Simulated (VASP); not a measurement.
# SiRu (Pm-3m) in VASP: further runs, part 2 of 2

VASP 6.6.1.

### 3 Single point, PBE, non-collinear spin, zero start, spin-orbit coupling

The input, INCAR:

```
PREC = Accurate
ENCUT = 520
EDIFF = 1E-6
ISMEAR = -1
SIGMA = 0.05
LREAL = F
LASPH = T
NELM = 150
ALGO = Fast
ISIF = 2
LWAVE = F
LCHARG = T
MAGMOM = 0 0 0 0 0 0
LORBIT = 11
LSORBIT = T
GGA_COMPAT = F
LORBMOM = T
LMAXMIX = 4
GGA = PE
LVHAR = T
NBANDS = 30
```

The input, KPOINTS:

```
regular mesh
0
Gamma
  9 9 9
```

The input, POSCAR:

```
SiRu
1.0
    2.9161240700      0.0000000000      0.0000000000
    0.0000000000      2.9161240700      0.0000000000
    0.0000000000      0.0000000000      2.9161240700
Ru Si
1 1
Direct
    0.0000000000      0.0000000000      0.0000000000
    0.5000000000      0.5000000000      0.5000000000
```

Potentials or basis: VASP PAW PBE potentials, release 64 (Ru_pv, Si).

Command:

```
> cat potpaw_PBE.64/Ru_pv/POTCAR potpaw_PBE.64/Si/POTCAR > POTCAR
> mpirun -np 1 vasp_ncl > vasp.out
```

OUTCAR:

```text
PREC = Accurate
   ENCUT = 520
   EDIFF = 1E-6
   ISMEAR = -1
   LREAL = F
   LASPH = T
   NELM = 150
   ISIF = 2
   LORBIT = 11
   LSORBIT = T
   GGA = PE

 ion  position               nearest neighbor table
   1  0.000  0.000  0.000-   2 2.53   2 2.53   2 2.53   2 2.53   2 2.53   2 2.53   2 2.53   2 2.53

   2  0.500  0.500  0.500-   1 2.53   1 2.53   1 2.53   1 2.53   1 2.53   1 2.53   1 2.53   1 2.53

  LATTYP: Found a simple cubic cell.
 ALAT       =     2.9161240700

  Lattice vectors:

 A1 = (   2.9161240700,   0.0000000000,   0.0000000000)
 A2 = (   0.0000000000,   2.9161240700,   0.0000000000)
 A3 = (   0.0000000000,   0.0000000000,   2.9161240700)

Analysis of symmetry for initial positions (statically):
=====================================================================
 Subroutine PRICEL returns:
 Original cell was already a primitive cell.

 Routine SETGRP: Setting up the symmetry group for a
 simple cubic supercell.

 Subroutine GETGRP returns: Found 48 space group operations
 (whereof 48 operations were pure point group operations)
 out of a pool of 48 trial point group operations.

The static configuration has the point symmetry O_h .

Analysis of symmetry for dynamics (positions and initial velocities):
=====================================================================
 Subroutine PRICEL returns:
 Original cell was already a primitive cell.

 Routine SETGRP: Setting up the symmetry group for a
 simple cubic supercell.

 Subroutine GETGRP returns: Found 48 space group operations
 (whereof 48 operations were pure point group operations)
 out of a pool of 48 trial point group operations.

The dynamic configuration has the point symmetry O_h .

Analysis of structural, dynamic, and magnetic symmetry:
=====================================================================
 Subroutine PRICEL returns:
 Original cell was already a primitive cell.

 Routine SETGRP: Setting up the symmetry group for a
 simple cubic supercell.

 Subroutine GETGRP returns: Found 48 space group operations
 (whereof 48 operations were pure point group operations)
 out of a pool of 48 trial point group operations.

The overall configuration has the point symmetry O_h .

 Subroutine INISYM returns: Found 48 space group operations
 (whereof 48 operations are pure point group operations),
 and found     1 'primitive' translations

----------------------------------------------------------------------------------------

                                     Primitive cell

  volume of cell :      24.7981

  direct lattice vectors                    reciprocal lattice vectors
     2.916124070  0.000000000  0.000000000     0.342920938  0.000000000  0.000000000
     0.000000000  2.916124070  0.000000000     0.000000000  0.342920938  0.000000000
     0.000000000  0.000000000  2.916124070     0.000000000  0.000000000  0.342920938

  length of vectors
     2.916124070  2.916124070  2.916124070     0.342920938  0.342920938  0.342920938

  position of ions in fractional coordinates (direct lattice)
     0.000000000  0.000000000  0.000000000
[... 938 lines left out ...]
  --------------------------------------------------------------------------------------
  -------------------------------------------------------------------------------------
  Total        0.9054138      0.9054138      0.9054138     -0.0000000      0.0000000      0.0000000
  in kB       58.4978224     58.4978224     58.4978224     -0.0000000      0.0000000      0.0000000
  external PRESSURE =      58.4978224 kB  Pullay stress =       0.0000000 kB

 VOLUME and BASIS-vectors are now :
 -----------------------------------------------------------------------------
  energy-cutoff  :      520.00
  volume of cell :       24.80
      direct lattice vectors                 reciprocal lattice vectors
     2.916124070  0.000000000  0.000000000     0.342920938  0.000000000  0.000000000
     0.000000000  2.916124070  0.000000000     0.000000000  0.342920938  0.000000000
     0.000000000  0.000000000  2.916124070     0.000000000  0.000000000  0.342920938

 POSITION                                       TOTAL-FORCE (eV/Angst)
 -----------------------------------------------------------------------------------
      0.00000      0.00000      0.00000         0.000000      0.000000      0.000000
      1.45806      1.45806      1.45806         0.000000      0.000000      0.000000
 -----------------------------------------------------------------------------------
    total drift:                                0.000000      0.000000      0.000000

  FREE ENERGIE OF THE ION-ELECTRON SYSTEM (eV)
  ---------------------------------------------------
  free  energy   TOTEN  =       -16.0207598194 eV

  energy  without entropy=      -16.0173536956  energy(sigma->0) =      -16.01905676

 orbital moment (x)

 # of ion     p       d       tot
 ----------------------------------------
  1         0.000   0.000   0.000
  2        -0.000   0.000  -0.000
 ----------------------------------------
           -0.000   0.000   0.000

 orbital moment (y)

 # of ion     p       d       tot
 ----------------------------------------
  1         0.000  -0.000  -0.000
  2         0.000   0.000   0.000
 ----------------------------------------
            0.000  -0.000  -0.000

 orbital moment (z)

 # of ion     p       d       tot
 ----------------------------------------
  1         0.000   0.000   0.000
  2         0.000   0.000   0.000
 ----------------------------------------
            0.000   0.000   0.000

 Spin-Orbit-Coupling matrix elements

 Ion:    1  E_soc:     -0.2519129
 l=   1
     0.0000000    -0.0360854    -0.0360854
    -0.0360854     0.0000000    -0.0360854
    -0.0360854    -0.0360854     0.0000000
 l=   2
     0.0000000    -0.0010714     0.0000000    -0.0010714    -0.0048287
    -0.0010714     0.0000000    -0.0036215    -0.0010714    -0.0012072
     0.0000000    -0.0036215     0.0000000    -0.0036215     0.0000000
    -0.0010714    -0.0010714    -0.0036215     0.0000000    -0.0012072
    -0.0048287    -0.0012072     0.0000000    -0.0012072     0.0000000
 l=   3
     0.0000000     0.0000000     0.0000000     0.0000000     0.0000000     0.0000000     0.0000000
     0.0000000     0.0000000     0.0000000     0.0000000     0.0000000     0.0000000     0.0000000
     0.0000000     0.0000000     0.0000000     0.0000000     0.0000000     0.0000000     0.0000000
     0.0000000     0.0000000     0.0000000     0.0000000     0.0000000     0.0000000     0.0000000
     0.0000000     0.0000000     0.0000000     0.0000000     0.0000000     0.0000000     0.0000000
     0.0000000     0.0000000     0.0000000     0.0000000     0.0000000     0.0000000     0.0000000
     0.0000000     0.0000000     0.0000000     0.0000000     0.0000000     0.0000000     0.0000000

 Ion:    2  E_soc:     -0.0006888
 l=   1
     0.0000000    -0.0001148    -0.0001148
    -0.0001148     0.0000000    -0.0001148
    -0.0001148    -0.0001148     0.0000000
 l=   2
     0.0000000     0.0000000     0.0000000     0.0000000     0.0000000
     0.0000000     0.0000000     0.0000000     0.0000000     0.0000000
     0.0000000     0.0000000     0.0000000     0.0000000     0.0000000
     0.0000000     0.0000000     0.0000000     0.0000000     0.0000000
     0.0000000     0.0000000     0.0000000     0.0000000     0.0000000
 l=   3
     0.0000000     0.0000000     0.0000000     0.0000000     0.0000000     0.0000000     0.0000000
     0.0000000     0.0000000     0.0000000     0.0000000     0.0000000     0.0000000     0.0000000
     0.0000000     0.0000000     0.0000000     0.0000000     0.0000000     0.0000000     0.0000000
     0.0000000     0.0000000     0.0000000     0.0000000     0.0000000     0.0000000     0.0000000
     0.0000000     0.0000000     0.0000000     0.0000000     0.0000000     0.0000000     0.0000000
     0.0000000     0.0000000     0.0000000     0.0000000     0.0000000     0.0000000     0.0000000
     0.0000000     0.0000000     0.0000000     0.0000000     0.0000000     0.0000000     0.0000000

 total charge

# of ion       s       p       d       tot
------------------------------------------
    1        0.333   6.315   6.246  12.895
    2        0.732   0.842   0.000   1.575
--------------------------------------------------
tot          1.066   7.157   6.246  14.469

 magnetization (x)

# of ion       s       p       d       tot
------------------------------------------
    1       -0.000   0.000   0.000  -0.000
    2        0.000   0.000   0.000   0.000
--------------------------------------------------
tot          0.000   0.000   0.000   0.000

 magnetization (y)

# of ion       s       p       d       tot
------------------------------------------
    1        0.000   0.000  -0.000  -0.000
    2        0.000   0.000   0.000   0.000
--------------------------------------------------
tot          0.000   0.000  -0.000   0.000

 magnetization (z)

# of ion       s       p       d       tot
------------------------------------------
    1        0.000   0.000   0.000   0.000
    2       -0.000  -0.000   0.000  -0.000
--------------------------------------------------
tot          0.000   0.000   0.000   0.000
```

OSZICAR:

```text
N       E                     dE             d eps       ncg     rms          rms(c)
DAV:   1     0.165248509861E+03    0.16525E+03   -0.97577E+03  2108   0.121E+03
DAV:   2    -0.116392657792E+02   -0.17689E+03   -0.17021E+03  2280   0.373E+02
DAV:   3    -0.166884699750E+02   -0.50492E+01   -0.49944E+01  2450   0.651E+01
DAV:   4    -0.167381959486E+02   -0.49726E-01   -0.49662E-01  2566   0.624E+00
DAV:   5    -0.167392871565E+02   -0.10912E-02   -0.10908E-02  2526   0.824E-01    0.170E+01
RMM:   6    -0.161417131109E+02    0.59757E+00   -0.22675E+00  2180   0.127E+01    0.460E+00
RMM:   7    -0.160410394622E+02    0.10067E+00   -0.20577E-01  2159   0.397E+00    0.387E+00
RMM:   8    -0.160207243144E+02    0.20315E-01   -0.40305E-02  2260   0.166E+00    0.640E-01
RMM:   9    -0.160207698072E+02   -0.45493E-04   -0.33155E-03  2441   0.463E-01    0.320E-01
RMM:  10    -0.160207617221E+02    0.80851E-05   -0.39531E-04  2553   0.180E-01    0.214E-01
RMM:  11    -0.160207658846E+02   -0.41626E-05   -0.15414E-04  2544   0.133E-01    0.465E-02
RMM:  12    -0.160207598242E+02    0.60604E-05   -0.39988E-05  2703   0.565E-02    0.191E-02
RMM:  13    -0.160207601252E+02   -0.30100E-06   -0.11694E-05  2903   0.249E-02    0.456E-03
RMM:  14    -0.160207598194E+02    0.30585E-06   -0.16711E-06  2233   0.101E-02
   1 F= -.16020760E+02 E0= -.16019057E+02  d E =-.340612E-02  mag=     0.0000     0.0000     0.0000
```

stdout:

```text
POSCAR found type information on POSCAR RuSi
 POSCAR found :  2 types and       2 ions
 scaLAPACK will be used
 LDA part: xc-table for (Slater+PW92), standard interpolation
 POSCAR, INCAR and KPOINTS ok, starting setup
 FFT: planning ... GRIDC
 FFT: planning ... GRID_SOFT
 FFT: planning ... GRID
 WAVECAR not read
 entering main loop
```

It took 44 s on 1 thread of Intel Xeon Platinum 8488C (Sapphire Rapids), shared host; peak memory 0.21 GiB.

Results:

```
Free energy                                           : -16.0208 eV
Pressure                                              : 5.8 GPa
Net moment                                            : 0.00 μB per cell
Valence electrons inside the program's atomic spheres : Ru 12.89; Si 1.57
```

Moments on the atoms (μB; x, y, z):
```
Ru  0.00 0.00 0.00
Si  0.00 0.00 0.00
```
